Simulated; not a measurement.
# ZrS: straining the crystal, a stretch of c alone

A series on ZrS: a stretch of c alone, -3 to +3 %; the rest of the cell is held and the atoms relax. Wanted: energy, stress and any gap along the series.

The COD entry's cell or inner coordinates are ideal or old and differ from later refinements, so a difference from it is no clean test against experiment.

Computed with an electronic-structure code (DFT r2SCAN, scalar-relativistic, plane waves, PAW, unless a step's input says otherwise).

2 further runs of the same task are left out: 2 set aside as unsound or not needed.

### 1 The starting structure

The structure is cubic, space group Fm-3m (No. 225). The conventional cell has a = 5.225 Å, b = 5.225 Å, c = 5.225 Å, α = 90.00°, β = 90.00°, γ = 90.00°. Zr (site symmetry m-3m) has 6 S at 2.61 Å as nearest neighbours. Around S (site symmetry m-3m) lie 6 Zr at 2.61 Å.

As a file:

```xyz
4
Lattice="2.6125 2.6125 0.0000 -2.6125 2.6125 0.0000 0.0000 0.0000 5.2249" Properties=species:S:1:pos:R:3 pbc="T T T"
Zr    0.0000    0.0000    0.0000
Zr    0.0000    2.6125    2.6125
S     0.0000    2.6125    0.0000
S     0.0000    0.0000    2.6125
```

### 2 Reference cell for the strains

The input, input.yaml:

```yaml
crystal:
  lattice:
    - [2.6124645028, 2.6124645028, 0.0]
    - [-2.6124645028, 2.6124645028, 0.0]
    - [0.0, 0.0, 5.2249290055]
  atoms:
    - { symbol: Zr, position: [0.0, 0.0, 0.0] }
    - { symbol: Zr, position: [0.5, 0.5, 0.5] }
    - { symbol: S, position: [0.5, 0.5, 0.0] }
    - { symbol: S, position: [0.0, 0.0, 0.5] }
basis:
  ecutwfc: 500
kpoints:
  mp_grid: { grid: [14, 14, 10] }
hamiltonian:
  xc: r2scan
scf:
  occupations: { method: gaussian, width: 0.1 }
output:
  forces: true
  stress: true
  eigenvalues: true
```

Run with:

```
dft run input.yaml --threads 1 --pin off --max-ram 2560MiB --backend cpu --events-out ev --progress --plain --runs-dir out
```

The program printed, shortened:

```text
Warning: RAYON_NUM_THREADS=1 ignored (pool sized by the plan → 1); use --threads N
[...]
Pseudopotentials: kind: paw
Pseudopotential: Zr, paw, valence charge 12, recommended cutoff 500 eV (meta_gga), Zr.paw
Pseudopotential: S, paw, valence charge 6, recommended cutoff 500 eV (meta_gga), S.paw
Functional definition: r2SCAN
[...]
Crystal: 4 atoms, lattice volume = 71.320 Å³
Basis set: ecut = 500 eV, 1827 PW (Γ), exchange–correlation on 108×108×160 points (64 copies of the dense FFT grid, shifted against one another)
Bands: 22, of which v1, the nominal top of the filled ones, is band 18 counted from 1 (17 counted from 0)
Symmetry: 32 space group operations
Space group: Fm-3m (ITA 225), of the structure as read, at distance tolerance 4.1e-5 Å
k-points: 216 of 1960
[...]
SCF iter   1: F=—  HF=-10207.816862 eV  |F-HF|=—  |Δ(HF+E_count)|=         —  Δρ=7.44e-3  dr2=3.94e-2  dr2_τ=3.42e-2  ethr=1.77e-3  ⟨swp⟩=5.3  Hψ=48043  notcnv=0
[...]
SCF iter   7: F=-10207.953877 eV  HF=-10207.953877 eV  |F-HF|=7.65e-9  |Δ(HF+E_count)|=   3.80e-7  Δρ=4.44e-6  dr2=1.47e-8  dr2_τ=2.28e-10  ethr=2.78e-10  ⟨swp⟩=8.8  Hψ=25110  notcnv=0
[...]
SCF converged after 7 iterations
Free energy (F): -10207.953877 eV
[...]
E sigma→0 (E₀):  -10207.947079 eV
Entropy (-TS):   -0.013596 eV (-3.399 meV/atom)
Fermi energy:    15.066443 eV
[...]
--- Forces (eV/Å), atoms counted from 1 ---
  atom   1  Zr    -0.00000000    -0.00000000     0.00000000
  atom   2  Zr    -0.00000000    -0.00000000    -0.00000000
  atom   3  S     -0.00000000    -0.00000000     0.00000000
  atom   4  S     -0.00000000    -0.00000000     0.00000000
[...]
--- Stress (GPa, compression-positive) ---
        0.110133       0.000000       0.000000
        0.000000       0.110133       0.000000
        0.000000       0.000000      -0.399105
  P = ⅓ Tr σ = -0.0596 GPa (-0.596 kbar)
--- Band table (eV; the first three rows and the last of 216) ---
  k-point 0: bands = ["-36.7957", "-36.7570", "-14.3653", "-14.1892", "-14.1892", "-14.0733", "-14.0725", "-14.0725", "-1.8104", "-0.9359", "8.2683", "10.0971", "10.0971", "11.0718", "11.0719", "11.0719", "11.4533", "13.5943", "13.5943", "13.5950", "14.3425", "14.3426", "15.5849", [...]
[...]
```

Run time: 26 s. Hardware: 1 thread of Intel Xeon 6975P-C (Granite Rapids), shared host; peak memory 0.82 GiB.

This 4-atom setting of the relaxed crystal is the reference for all strained cells.

### 3 At -1.0 %

input.yaml, as its differences from that of step 2:

```diff
@@ -4,3 +4,3 @@
     - [-2.6124645028, 2.6124645028, 0.0]
-    - [0.0, 0.0, 5.2249290055]
+    - [0.0, 0.0, 5.1726797155]
   atoms:
```

Run with:

```
dft run input.yaml --threads 1 --pin off --max-ram 2560MiB --backend cpu --events-out ev --progress --plain --runs-dir out
```

The program printed, shortened:

```text
Warning: RAYON_NUM_THREADS=1 ignored (pool sized by the plan → 1); use --threads N
[...]
Pseudopotentials: kind: paw
Pseudopotential: Zr, paw, valence charge 12, recommended cutoff 500 eV (meta_gga), Zr.paw
Pseudopotential: S, paw, valence charge 6, recommended cutoff 500 eV (meta_gga), S.paw
Functional definition: r2SCAN
[...]
Crystal: 4 atoms, lattice volume = 70.607 Å³
Basis set: ecut = 500 eV, 1811 PW (Γ), exchange–correlation on 108×108×160 points (64 copies of the dense FFT grid, shifted against one another)
Bands: 22, of which v1, the nominal top of the filled ones, is band 18 counted from 1 (17 counted from 0)
Symmetry: 32 space group operations
Space group: I4/mmm (ITA 139), of the structure as read, at distance tolerance 4.1e-5 Å
k-points: 216 of 1960
[...]
SCF iter   1: F=—  HF=-10207.807803 eV  |F-HF|=—  |Δ(HF+E_count)|=         —  Δρ=7.50e-3  dr2=3.96e-2  dr2_τ=3.58e-2  ethr=1.77e-3  ⟨swp⟩=5.3  Hψ=48155  notcnv=0
[...]
SCF iter   7: F=-10207.948341 eV  HF=-10207.948341 eV  |F-HF|=8.20e-9  |Δ(HF+E_count)|=   3.78e-7  Δρ=4.51e-6  dr2=1.49e-8  dr2_τ=2.35e-10  ethr=2.78e-10  ⟨swp⟩=8.8  Hψ=25072  notcnv=0
[...]
SCF converged after 7 iterations
Free energy (F): -10207.948341 eV
[...]
E sigma→0 (E₀):  -10207.942210 eV
Entropy (-TS):   -0.012263 eV (-3.066 meV/atom)
Fermi energy:    15.227387 eV
[...]
--- Forces (eV/Å), atoms counted from 1 ---
  atom   1  Zr     0.00000000    -0.00000000     0.00000000
  atom   2  Zr    -0.00000000     0.00000000     0.00000000
  atom   3  S     -0.00000000     0.00000000     0.00000000
  atom   4  S      0.00000000     0.00000000     0.00000000
[...]
--- Stress (GPa, compression-positive) ---
        0.611017       0.000000       0.000000
        0.000000       0.611017       0.000000
        0.000000       0.000000       3.006692
  P = ⅓ Tr σ = 1.4096 GPa (14.096 kbar)
--- Band table (eV; the first three rows and the last of 216) ---
[... band rows left out ...]
[...]
```

Run time: 27 s. Hardware: 1 thread of Intel Xeon 6975P-C (Granite Rapids), shared host; peak memory 0.8 GiB.

The cell is held at each strain. Atoms start from the nearest strain of the same sign that is done. Symmetry fixes all atoms here, so a single point is enough.

### 4 At +1.0 %

input.yaml, as its differences from that of step 3:

```diff
@@ -4,3 +4,3 @@
     - [-2.6124645028, 2.6124645028, 0.0]
-    - [0.0, 0.0, 5.1726797155]
+    - [0.0, 0.0, 5.2771782956]
   atoms:
```

Run with:

```
dft run input.yaml --threads 1 --pin off --max-ram 2560MiB --backend cpu --events-out ev --progress --plain --runs-dir out
```

The program printed, shortened:

```text
Warning: RAYON_NUM_THREADS=1 ignored (pool sized by the plan → 1); use --threads N
[...]
Pseudopotentials: kind: paw
Pseudopotential: Zr, paw, valence charge 12, recommended cutoff 500 eV (meta_gga), Zr.paw
Pseudopotential: S, paw, valence charge 6, recommended cutoff 500 eV (meta_gga), S.paw
Functional definition: r2SCAN
[...]
Crystal: 4 atoms, lattice volume = 72.033 Å³
Basis set: ecut = 500 eV, 1843 PW (Γ), exchange–correlation on 108×108×160 points (64 copies of the dense FFT grid, shifted against one another)
Bands: 22, of which v1, the nominal top of the filled ones, is band 18 counted from 1 (17 counted from 0)
Symmetry: 32 space group operations
Space group: I4/mmm (ITA 139), of the structure as read, at distance tolerance 4.2e-5 Å
k-points: 216 of 1960
[...]
SCF iter   1: F=—  HF=-10207.812239 eV  |F-HF|=—  |Δ(HF+E_count)|=         —  Δρ=7.41e-3  dr2=3.96e-2  dr2_τ=3.28e-2  ethr=1.77e-3  ⟨swp⟩=5.2  Hψ=48046  notcnv=0
[...]
SCF iter   7: F=-10207.945663 eV  HF=-10207.945663 eV  |F-HF|=6.86e-9  |Δ(HF+E_count)|=   3.81e-7  Δρ=4.24e-6  dr2=1.34e-8  dr2_τ=2.17e-10  ethr=2.78e-10  ⟨swp⟩=8.8  Hψ=25173  notcnv=0
[...]
SCF converged after 7 iterations
Free energy (F): -10207.945663 eV
[...]
E sigma→0 (E₀):  -10207.938601 eV
Entropy (-TS):   -0.014124 eV (-3.531 meV/atom)
Fermi energy:    14.901744 eV
[...]
--- Forces (eV/Å), atoms counted from 1 ---
  atom   1  Zr    -0.00000000    -0.00000000     0.00000000
  atom   2  Zr     0.00000000     0.00000000    -0.00000000
  atom   3  S      0.00000000     0.00000000     0.00000000
  atom   4  S      0.00000000     0.00000000     0.00000000
[...]
--- Stress (GPa, compression-positive) ---
       -0.461539      -0.000000       0.000000
       -0.000000      -0.461539       0.000000
        0.000000       0.000000      -3.216548
  P = ⅓ Tr σ = -1.3799 GPa (-13.799 kbar)
--- Band table (eV; the first three rows and the last of 216) ---
[... band rows left out ...]
[...]
```

It took 25 s on 1 thread of Intel Xeon 6975P-C (Granite Rapids), shared host; peak memory 0.81 GiB.

### 5 The cell strained by -2.0 %

input.yaml, as its differences from that of step 4:

```diff
@@ -4,3 +4,3 @@
     - [-2.6124645028, 2.6124645028, 0.0]
-    - [0.0, 0.0, 5.2771782956]
+    - [0.0, 0.0, 5.1204304254]
   atoms:
```

Run with:

```
dft run input.yaml --threads 1 --pin off --max-ram 2560MiB --backend cpu --events-out ev --progress --plain --runs-dir out
```

The program printed, shortened:

```text
Warning: RAYON_NUM_THREADS=1 ignored (pool sized by the plan → 1); use --threads N
[...]
Pseudopotentials: kind: paw
Pseudopotential: Zr, paw, valence charge 12, recommended cutoff 500 eV (meta_gga), Zr.paw
Pseudopotential: S, paw, valence charge 6, recommended cutoff 500 eV (meta_gga), S.paw
Functional definition: r2SCAN
[...]
Crystal: 4 atoms, lattice volume = 69.894 Å³
Basis set: ecut = 500 eV, 1787 PW (Γ), exchange–correlation on 108×108×160 points (64 copies of the dense FFT grid, shifted against one another)
Bands: 22, of which v1, the nominal top of the filled ones, is band 18 counted from 1 (17 counted from 0)
Symmetry: 32 space group operations
Space group: I4/mmm (ITA 139), of the structure as read, at distance tolerance 4.1e-5 Å
k-points: 216 of 1960
[...]
SCF iter   1: F=—  HF=-10207.781875 eV  |F-HF|=—  |Δ(HF+E_count)|=         —  Δρ=7.58e-3  dr2=4.02e-2  dr2_τ=3.77e-2  ethr=1.77e-3  ⟨swp⟩=5.3  Hψ=48207  notcnv=0
[...]
SCF iter   7: F=-10207.926017 eV  HF=-10207.926017 eV  |F-HF|=8.29e-9  |Δ(HF+E_count)|=   3.77e-7  Δρ=4.80e-6  dr2=1.63e-8  dr2_τ=2.17e-10  ethr=2.78e-10  ⟨swp⟩=8.7  Hψ=25039  notcnv=0
[...]
SCF converged after 7 iterations
Free energy (F): -10207.926017 eV
[...]
E sigma→0 (E₀):  -10207.920341 eV
Entropy (-TS):   -0.011352 eV (-2.838 meV/atom)
Fermi energy:    15.384630 eV
[...]
--- Forces (eV/Å), atoms counted from 1 ---
  atom   1  Zr     0.00000000    -0.00000000     0.00000000
  atom   2  Zr    -0.00000000    -0.00000000    -0.00000000
  atom   3  S      0.00000000    -0.00000000     0.00000000
  atom   4  S     -0.00000000    -0.00000000     0.00000000
[...]
--- Stress (GPa, compression-positive) ---
        1.003277       0.000000       0.000000
        0.000000       1.003277       0.000000
        0.000000       0.000000       7.137818
  P = ⅓ Tr σ = 3.0481 GPa (30.481 kbar)
--- Band table (eV; the first three rows and the last of 216) ---
[... band rows left out ...]
[...]
```

It took 23 s on 1 thread of Intel Xeon 6975P-C (Granite Rapids), shared host; peak memory 0.81 GiB.

### 6 At +2.0 %

input.yaml, as its differences from that of step 5:

```diff
@@ -4,3 +4,3 @@
     - [-2.6124645028, 2.6124645028, 0.0]
-    - [0.0, 0.0, 5.1204304254]
+    - [0.0, 0.0, 5.3294275856]
   atoms:
```

Run with:

```
dft run input.yaml --threads 1 --pin off --max-ram 2560MiB --backend cpu --events-out ev --progress --plain --runs-dir out
```

The program printed, shortened:

```text
Warning: RAYON_NUM_THREADS=1 ignored (pool sized by the plan → 1); use --threads N
[...]
Pseudopotentials: kind: paw
Pseudopotential: Zr, paw, valence charge 12, recommended cutoff 500 eV (meta_gga), Zr.paw
Pseudopotential: S, paw, valence charge 6, recommended cutoff 500 eV (meta_gga), S.paw
Functional definition: r2SCAN
[...]
Crystal: 4 atoms, lattice volume = 72.746 Å³
Basis set: ecut = 500 eV, 1859 PW (Γ), exchange–correlation on 108×108×160 points (64 copies of the dense FFT grid, shifted against one another)
Bands: 22, of which v1, the nominal top of the filled ones, is band 18 counted from 1 (17 counted from 0)
Symmetry: 32 space group operations
Space group: I4/mmm (ITA 139), of the structure as read, at distance tolerance 4.2e-5 Å
k-points: 216 of 1960
[...]
SCF iter   1: F=—  HF=-10207.795915 eV  |F-HF|=—  |Δ(HF+E_count)|=         —  Δρ=7.39e-3  dr2=4.00e-2  dr2_τ=3.16e-2  ethr=1.77e-3  ⟨swp⟩=5.2  Hψ=47906  notcnv=0
[...]
SCF iter   7: F=-10207.925748 eV  HF=-10207.925748 eV  |F-HF|=6.37e-9  |Δ(HF+E_count)|=   3.88e-7  Δρ=4.13e-6  dr2=1.31e-8  dr2_τ=2.25e-10  ethr=2.78e-10  ⟨swp⟩=8.8  Hψ=25059  notcnv=0
[...]
SCF converged after 7 iterations
Free energy (F): -10207.925748 eV
[...]
E sigma→0 (E₀):  -10207.918773 eV
Entropy (-TS):   -0.013949 eV (-3.487 meV/atom)
Fermi energy:    14.736458 eV
[...]
--- Forces (eV/Å), atoms counted from 1 ---
  atom   1  Zr     0.00000000    -0.00000000     0.00000000
  atom   2  Zr     0.00000000    -0.00000000     0.00000000
  atom   3  S      0.00000000    -0.00000000     0.00000000
  atom   4  S      0.00000000    -0.00000000     0.00000000
[...]
--- Stress (GPa, compression-positive) ---
       -1.009097       0.000000       0.000000
       -0.000000      -1.009097       0.000000
        0.000000       0.000000      -5.681628
  P = ⅓ Tr σ = -2.5666 GPa (-25.666 kbar)
--- Band table (eV; the first three rows and the last of 216) ---
[... band rows left out ...]
[...]
```

Wall time 25 s (1 thread of Intel Xeon 6975P-C (Granite Rapids), shared host); peak memory 0.81 GiB.

### 7 At -3.0 %

input.yaml, as its differences from that of step 6:

```diff
@@ -4,3 +4,3 @@
     - [-2.6124645028, 2.6124645028, 0.0]
-    - [0.0, 0.0, 5.3294275856]
+    - [0.0, 0.0, 5.0681811354]
   atoms:
```

Run with:

```
dft run input.yaml --threads 1 --pin off --max-ram 2560MiB --backend cpu --events-out ev --progress --plain --runs-dir out
```

The program printed, shortened:

```text
Warning: RAYON_NUM_THREADS=1 ignored (pool sized by the plan → 1); use --threads N
[...]
Pseudopotentials: kind: paw
Pseudopotential: Zr, paw, valence charge 12, recommended cutoff 500 eV (meta_gga), Zr.paw
Pseudopotential: S, paw, valence charge 6, recommended cutoff 500 eV (meta_gga), S.paw
Functional definition: r2SCAN
[...]
Crystal: 4 atoms, lattice volume = 69.180 Å³
Basis set: ecut = 500 eV, 1771 PW (Γ), exchange–correlation on 108×108×160 points (64 copies of the dense FFT grid, shifted against one another)
Bands: 22, of which v1, the nominal top of the filled ones, is band 18 counted from 1 (17 counted from 0)
Symmetry: 32 space group operations
Space group: I4/mmm (ITA 139), of the structure as read, at distance tolerance 4.1e-5 Å
k-points: 216 of 1960
[...]
SCF iter   1: F=—  HF=-10207.736096 eV  |F-HF|=—  |Δ(HF+E_count)|=         —  Δρ=7.67e-3  dr2=4.10e-2  dr2_τ=3.99e-2  ethr=1.77e-3  ⟨swp⟩=5.3  Hψ=48207  notcnv=0
[...]
SCF iter   7: F=-10207.883913 eV  HF=-10207.883913 eV  |F-HF|=8.46e-9  |Δ(HF+E_count)|=   3.82e-7  Δρ=4.99e-6  dr2=1.71e-8  dr2_τ=2.12e-10  ethr=2.78e-10  ⟨swp⟩=8.7  Hψ=25142  notcnv=0
[...]
SCF converged after 7 iterations
Free energy (F): -10207.883913 eV
[...]
E sigma→0 (E₀):  -10207.878399 eV
Entropy (-TS):   -0.011028 eV (-2.757 meV/atom)
Fermi energy:    15.543306 eV
[...]
--- Forces (eV/Å), atoms counted from 1 ---
  atom   1  Zr     0.00000000    -0.00000000     0.00000000
  atom   2  Zr     0.00000000    -0.00000000     0.00000000
  atom   3  S      0.00000000    -0.00000000     0.00000000
  atom   4  S      0.00000000    -0.00000000     0.00000000
[...]
--- Stress (GPa, compression-positive) ---
        1.370179       0.000000       0.000000
       -0.000000       1.370179       0.000000
        0.000000       0.000000      11.870346
  P = ⅓ Tr σ = 4.8702 GPa (48.702 kbar)
--- Band table (eV; the first three rows and the last of 216) ---
[... band rows left out ...]
[...]
```

Wall time 26 s (1 thread of Intel Xeon 6975P-C (Granite Rapids), shared host); peak memory 0.81 GiB.

### 8 At +3.0 %

input.yaml, as its differences from that of step 7:

```diff
@@ -4,3 +4,3 @@
     - [-2.6124645028, 2.6124645028, 0.0]
-    - [0.0, 0.0, 5.0681811354]
+    - [0.0, 0.0, 5.3816768757]
   atoms:
```

Run with:

```
dft run input.yaml --threads 1 --pin off --max-ram 2560MiB --backend cpu --events-out ev --progress --plain --runs-dir out
```

The program printed, shortened:

```text
Warning: RAYON_NUM_THREADS=1 ignored (pool sized by the plan → 1); use --threads N
[...]
Pseudopotentials: kind: paw
Pseudopotential: Zr, paw, valence charge 12, recommended cutoff 500 eV (meta_gga), Zr.paw
Pseudopotential: S, paw, valence charge 6, recommended cutoff 500 eV (meta_gga), S.paw
Functional definition: r2SCAN
[...]
Crystal: 4 atoms, lattice volume = 73.460 Å³
Basis set: ecut = 500 eV, 1859 PW (Γ), exchange–correlation on 108×108×160 points (64 copies of the dense FFT grid, shifted against one another)
Bands: 22, of which v1, the nominal top of the filled ones, is band 18 counted from 1 (17 counted from 0)
Symmetry: 32 space group operations
Space group: I4/mmm (ITA 139), of the structure as read, at distance tolerance 4.2e-5 Å
k-points: 216 of 1960
[...]
SCF iter   1: F=—  HF=-10207.769262 eV  |F-HF|=—  |Δ(HF+E_count)|=         —  Δρ=7.37e-3  dr2=4.05e-2  dr2_τ=3.04e-2  ethr=1.77e-3  ⟨swp⟩=5.2  Hψ=47880  notcnv=0
[...]
SCF iter   7: F=-10207.895475 eV  HF=-10207.895475 eV  |F-HF|=6.35e-9  |Δ(HF+E_count)|=   4.03e-7  Δρ=4.07e-6  dr2=1.33e-8  dr2_τ=3.17e-10  ethr=2.78e-10  ⟨swp⟩=8.8  Hψ=24989  notcnv=0
[...]
SCF converged after 7 iterations
Free energy (F): -10207.895475 eV
[...]
E sigma→0 (E₀):  -10207.888642 eV
Entropy (-TS):   -0.013666 eV (-3.416 meV/atom)
Fermi energy:    14.572401 eV
[...]
--- Forces (eV/Å), atoms counted from 1 ---
  atom   1  Zr     0.00000000     0.00000000     0.00000000
  atom   2  Zr     0.00000000    -0.00000000    -0.00000000
  atom   3  S     -0.00000000     0.00000000     0.00000000
  atom   4  S     -0.00000000     0.00000000     0.00000000
[...]
--- Stress (GPa, compression-positive) ---
       -1.508849      -0.000000       0.000000
        0.000000      -1.508849       0.000000
        0.000000       0.000000      -7.876006
  P = ⅓ Tr σ = -3.6312 GPa (-36.312 kbar)
--- Band table (eV; the first three rows and the last of 216) ---
[... band rows left out ...]
[...]
```

Wall time 28 s (1 thread of Intel Xeon 6975P-C (Granite Rapids), shared host); peak memory 0.8 GiB.

### 9 Energy and stress against strain (a metal throughout)

Lengths are those of the vectors of the cell that was run; stresses in GPa:

```
strain (%)  ΔE (meV/atom)  a (Å)  b (Å)  c (Å)    σxx    σyy    σzz
      -3.0           17.2  3.695  3.695  5.068   1.37   1.37  11.87
      -2.0            6.7  3.695  3.695  5.120   1.00   1.00   7.14
      -1.0            1.2  3.695  3.695  5.173   0.61   0.61   3.01
      +0.0            0.0  3.695  3.695  5.225   0.11   0.11  -0.40
      +1.0            2.1  3.695  3.695  5.277  -0.46  -0.46  -3.22
      +2.0            7.1  3.695  3.695  5.329  -1.01  -1.01  -5.68
      +3.0           14.6  3.695  3.695  5.382  -1.51  -1.51  -7.88
```

ΔE is over the unstrained cell. Stress in GPa, positive in compression, on the Cartesian axes of the input. 

### 10 Outcome

| quantity | value |
| --- | --- |
| largest energy cost | 17.2 meV/atom at -3.0 % |
| (1/V) d²E/dε² at zero strain, cubic fit | 319 GPa |

What this shows: From the curvature follows the elastic constant along c at held a and b: 319 GPa. Compression by 3 % costs 17.2 meV/atom and stretching 14.6. On this cell's mesh the unstrained reference holds a stress of up to 0.40 GPa.
